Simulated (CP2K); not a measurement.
A run of CP2K 2026.2:

The input hfc_vcrelax.inp:

```
&GLOBAL
  PROJECT hfc_vcrelax
  RUN_TYPE CELL_OPT
  PRINT_LEVEL LOW
&END GLOBAL
&FORCE_EVAL
  METHOD QS
  STRESS_TENSOR ANALYTICAL
  &DFT
    BASIS_SET_FILE_NAME BASIS_MOLOPT_UZH
    POTENTIAL_FILE_NAME POTENTIAL_UZH
    &MGRID
      CUTOFF 450
      REL_CUTOFF 60
      NGRIDS 5
    &END MGRID
    &QS
      METHOD GPW
      EPS_DEFAULT 1.0E-9
      EXTRAPOLATION USE_PREV_P
    &END QS
    &KPOINTS
      SCHEME MONKHORST-PACK 8 8 8
      GAMMA_CENTERED T
    &END KPOINTS
    &SCF
      SCF_GUESS ATOMIC
      EPS_SCF 1.0E-6
      MAX_SCF 100
      ADDED_MOS 13
      CHOLESKY OFF
      EPS_EIGVAL 1.0E-7
      &DIAGONALIZATION ON
        ALGORITHM STANDARD
      &END DIAGONALIZATION
      &MIXING ON
        METHOD BROYDEN_MIXING
        ALPHA 0.4
        BETA 1.5
        NBUFFER 8
      &END MIXING
      &SMEAR ON
        METHOD FERMI_DIRAC
        ELECTRONIC_TEMPERATURE [K] 580.226
      &END SMEAR
    &END SCF
    &XC
      &XC_FUNCTIONAL PBE
      &END XC_FUNCTIONAL
    &END XC
    &PRINT
      &KPOINTS ON
      &END KPOINTS
      &MULLIKEN ON
        &EACH
          CELL_OPT 0
        &END EACH
        ADD_LAST NUMERIC
      &END MULLIKEN
      &MO ON
        ENERGIES T
        OCCUPATION_NUMBERS T
        &EACH
          QS_SCF 0
          CELL_OPT 0
        &END EACH
        ADD_LAST NUMERIC
      &END MO
      &LOWDIN ON
        &EACH
          CELL_OPT 0
        &END EACH
        ADD_LAST NUMERIC
      &END LOWDIN
      &HIRSHFELD ON
        SHAPE_FUNCTION DENSITY
        &EACH
          CELL_OPT 0
        &END EACH
        ADD_LAST NUMERIC
      &END HIRSHFELD
    &END PRINT
  &END DFT
  &SUBSYS
    &CELL
      ABC 3.2880465325 3.2880465326 3.2880465325
      ALPHA_BETA_GAMMA 59.9999999998 59.9999999990 59.9999999995
      PERIODIC XYZ
    &END CELL
    &COORD
      SCALED
      Hf  0.5000000000 0.5000000000 0.5000000000
      C   0.0000000000 0.0000000000 0.0000000000
    &END COORD
    &KIND Hf
      BASIS_SET DZVP-MOLOPT-PBE-GTH-q12
      POTENTIAL GTH-PBE-q12
    &END KIND
    &KIND C
      BASIS_SET DZVP-MOLOPT-PBE-GTH-q4
      POTENTIAL GTH-PBE-q4
    &END KIND
    &PRINT
      &ATOMIC_COORDINATES ON
      &END ATOMIC_COORDINATES
      &CELL ON
      &END CELL
    &END PRINT
  &END SUBSYS
  &PRINT
    &FORCES ON
    &END FORCES
    &STRESS_TENSOR ON
    &END STRESS_TENSOR
  &END PRINT
&END FORCE_EVAL
&MOTION
  &CELL_OPT
    OPTIMIZER BFGS
    MAX_ITER 40
    MAX_FORCE [eV*angstrom^-1] 0.03
    RMS_FORCE [eV*angstrom^-1] 0.03
    MAX_DR 1.0E-2
    RMS_DR 1.0E-2
    EXTERNAL_PRESSURE [bar] 0.0
    PRESSURE_TOLERANCE [bar] 300
    KEEP_SPACE_GROUP T
  &END CELL_OPT
  &PRINT
    &TRAJECTORY ON
    &END TRAJECTORY
    &CELL ON
    &END CELL
    &FORCES ON
    &END FORCES
    &STRESS ON
    &END STRESS
    &RESTART OFF
    &END RESTART
    &RESTART_HISTORY OFF
    &END RESTART_HISTORY
  &END PRINT
&END MOTION
```

Potentials or basis: POTENTIAL_UZH Hf GTH-PBE-q12, C GTH-PBE-q4; DZVP-MOLOPT-PBE-GTH basis.

Launch:

```bash
$ OMP_NUM_THREADS=1 cp2k.psmp -i hfc_vcrelax.inp -o hfc_vcrelax.out
```

Hardware: 1 thread of Arm Neoverse V2, on a shared host.

Task: How long does it take, and how much memory?

Result: Wall time 3.2 min on 1 thread of Arm Neoverse V2 (shared host), peak memory 0.29 GiB. Counts: scf iterations 56, k points 260, basis 39, bands 21, force evaluations 5, ion steps 5.
